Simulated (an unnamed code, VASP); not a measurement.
Given: the input of a run of the unnamed code on TaS2.

input.yaml

```yaml
crystal:
  lattice:
    - [3.3385202152, 0.0, 0.0]
    - [-1.6692601076, 2.8912433174, 0.0]
    - [0.0, 0.0, 12.55107349]
  atoms:
    - { symbol: Ta, position: [0.0, 0.0, 0.75] }
    - { symbol: Ta, position: [0.0, 0.0, 0.25] }
    - { symbol: S, position: [0.3333333333, 0.6666666667, 0.37346722] }
    - { symbol: S, position: [0.6666666667, 0.3333333333, 0.87346722] }
    - { symbol: S, position: [0.6666666667, 0.3333333333, 0.62653278] }
    - { symbol: S, position: [0.3333333333, 0.6666666667, 0.12653278] }
hamiltonian:
  xc: pbe
  pseudopotentials: { kind: paw }
kpoints:
  mp_grid: { grid: [9, 9, 3] }
scf:
  occupations: { method: fermi_dirac, width: 0.05 }
output:
  forces: true
  stress: true
relax:
  f_tol: 0.01
  max_steps: 40
  cell: { stress_tol: 0.05 }
```

Potentials or basis: unnamed-code PAW.

Run with:

```sh
$ dft run input.yaml --threads 2 --pin off --max-ram 5632MiB --backend cpu --events-out ev --progress --plain --runs-dir out
```

Q: Translate it to VASP 6.6.1. Potentials there: VASP PAW PBE potentials, release 64 (Ta_pv, S).

A: As run (the cutoff follows the program's own potentials):

File INCAR:

```
SYSTEM = TaS2
PREC = Accurate ; ENCUT = 600
EDIFF = 1E-7 ; ISMEAR = -1
SIGMA = 0.05 ; LREAL = .False.
LASPH = .True. ; NELM = 80
ALGO = Fast ; ISIF = 3
LWAVE = .False. ; LCHARG = .False.
GGA = PE ; IBRION = 2
NSW = 60 ; EDIFFG = -0.01
```

KPOINTS

```
Automatic mesh
0
Gamma
  9 9 3
  0 0 0
```

The input POSCAR:

```
TaS2
1.0
    3.3385202152      0.0000000000      0.0000000000
   -1.6692601076      2.8912433174      0.0000000000
    0.0000000000      0.0000000000     12.5510734900
Ta S
2 4
Direct
    0.0000000000      0.0000000000      0.7500000000
    0.0000000000      0.0000000000      0.2500000000
    0.3333333333      0.6666666667      0.3734672200
    0.6666666667      0.3333333333      0.8734672200
    0.6666666667      0.3333333333      0.6265327800
    0.3333333333      0.6666666667      0.1265327800
```

Potentials or basis: VASP PAW PBE potentials, release 64 (Ta_pv, S).

Launch:

```sh
$ cat potpaw_PBE.64/Ta_pv/POTCAR potpaw_PBE.64/S/POTCAR > POTCAR
$ mpirun -np 1 vasp_std > vasp.out
```

Both were run:

|  | VASP | unnamed code | unnamed code less VASP |
| --- | --- | --- | --- |
| relaxed volume (Å³/atom) | 22.08 | 22.42 | +0.343 |
| relaxed cell length with the largest relative difference (Å) | 13.702 | 13.913 | +0.2110 |
| energy change over the relaxation (meV/atom) | -6 | -6 | -0.2 |

The two sets of potentials don't hold the same shells in valence.

Caveats: this functional lacks dispersion, which binds the layers, so the pressure and a relaxed spacing across them are unreliable; the plane-wave basis is chosen anew once the cell has moved, so the energies of steps on either side of that aren't comparable (unnamed code). The runs have no spin-orbit coupling, so splittings on Ta are missing.

Run times:

- unnamed code: 63 s of wall time on 2 threads of an Intel Xeon at 2.5 GHz (Skylake/Cascade Lake), started by `dft run input.yaml --threads 2 --pin off --max-ram 5632MiB --backend cpu --events-out ev --progress --plain --runs-dir out`.

Each run was timed once on a shared host, so it is rough. The unnamed code's time covers its whole relaxation, of 11 steps. The unnamed code was a development build. These times show the scale of the cost.
